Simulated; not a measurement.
Computed with an electronic-structure code, DFT PBE, scalar-relativistic, plane waves, PAW. All cells share a 420 eV cutoff and Γ-centred k meshes spaced about 0.3 Å⁻¹ or finer (0.25 for metals, 2π included). No spin polarisation. Cell and atoms relax within the symmetry of the start, first on a coarse mesh.

One candidate of a structure search for YC2 was built on the sites of a database cell of TaSb2 (C2/m), with a guessed size:

```cif
data_structure
_symmetry_space_group_name_H-M 'C2/m'
_symmetry_Int_Tables_number 12
_cell_length_a 8.8629
_cell_length_b 3.1895
_cell_length_c 7.2092
_cell_angle_alpha 90.000
_cell_angle_beta 120.529
_cell_angle_gamma 90.000
_cell_volume 175.54
loop_
_atom_site_label
_atom_site_type_symbol
_atom_site_symmetry_multiplicity
_atom_site_Wyckoff_symbol
_atom_site_fract_x
_atom_site_fract_y
_atom_site_fract_z
_atom_site_occupancy
Y1 Y 4 i 0.34886 0.50000 0.81101 1
C1 C 4 i 0.14828 0.00000 0.53530 1
C2 C 4 i 0.90462 0.50000 0.11031 1
```

Problem. What does it relax into?

Solution. It goes from C2/m at 14.6 Å³/atom to C2/m at 14.4 Å³/atom. Conventional cell: a = 7.063 Å, b = 3.650 Å, c = 7.018 Å, β = 107.0°. Around Y lie 1 C at 2.36 Å and 8 C at 2.55–2.79 Å; C on its first site is surrounded by 1 C at 1.27 Å, 2 Y at 2.55 Å and 2 Y at 2.70–2.79 Å; around C on its second site lie 1 C at 1.32 Å, 1 Y at 2.36 Å and 4 Y at 2.62–2.67 Å.

```cif
data_structure
_symmetry_space_group_name_H-M 'C2/m'
_symmetry_Int_Tables_number 12
_cell_length_a 7.0627
_cell_length_b 3.6504
_cell_length_c 7.0183
_cell_angle_alpha 90.000
_cell_angle_beta 107.010
_cell_angle_gamma 90.000
_cell_volume 173.03
loop_
_atom_site_label
_atom_site_type_symbol
_atom_site_symmetry_multiplicity
_atom_site_Wyckoff_symbol
_atom_site_fract_x
_atom_site_fract_y
_atom_site_fract_z
_atom_site_occupancy
Y1 Y 4 i 0.80172 0.00000 0.77147 1
C1 C 4 i 0.58493 0.50000 0.56448 1
C2 C 4 i 0.93932 0.50000 0.05589 1
```

Problem. How far does this end lie above the lowest YC2 cell of the search, and what is that cell?

Solution. It lies 36 meV/atom above the lowest cell, into which a cell as deposited in COD also relaxes. That cell is of the CaC2 type. Space group I4/mmm (No. 139), tetragonal, a = 3.678 Å, c = 6.192 Å. Y is surrounded by 2 C at 2.45 Å and 8 C at 2.68 Å; C is surrounded by 1 C at 1.30 Å, 1 Y at 2.45 Å and 4 Y at 2.68 Å. Counting C atoms around Y (those within 1.25 times the shortest such distance or 1.15 times the sum of covalent radii, 1.27 where that leaves under three; a plus sign parts nearer from farther groups), the guess's end has Y 9 and the lowest cell has Y 2+8. The guess's end and the lowest cell both hold C–C pairs. The lowest cell has 14.0 Å³/atom and no gap on its mesh; the guess's end has none either.

Trial moments fell under 0.15 μB along the way in C2/m; another start might hold them. The guess's end is held by its symmetry and can be a saddle point. Forms with larger cells weren't tried and may lie lower. Some types were kept out of the candidates beforehand, so the set may lack a known form.

Wall-clock times, where recorded: PBE single point (2 runs, 6 atoms), 18 to 24 s each; PBE cell relaxation (5 runs, 3 to 6 atoms), 31 s to 1.8 min each. They ran on one thread of Intel Xeon Platinum 8488C (Sapphire Rapids). Launch command: `dft run input.yaml --threads 1 --pin off --max-ram 2560MiB --backend cpu --events-out ev --progress --plain --runs-dir out`. The times give a sense of scale, and aren't a controlled comparison. The hosts were shared, and the program was a development build.
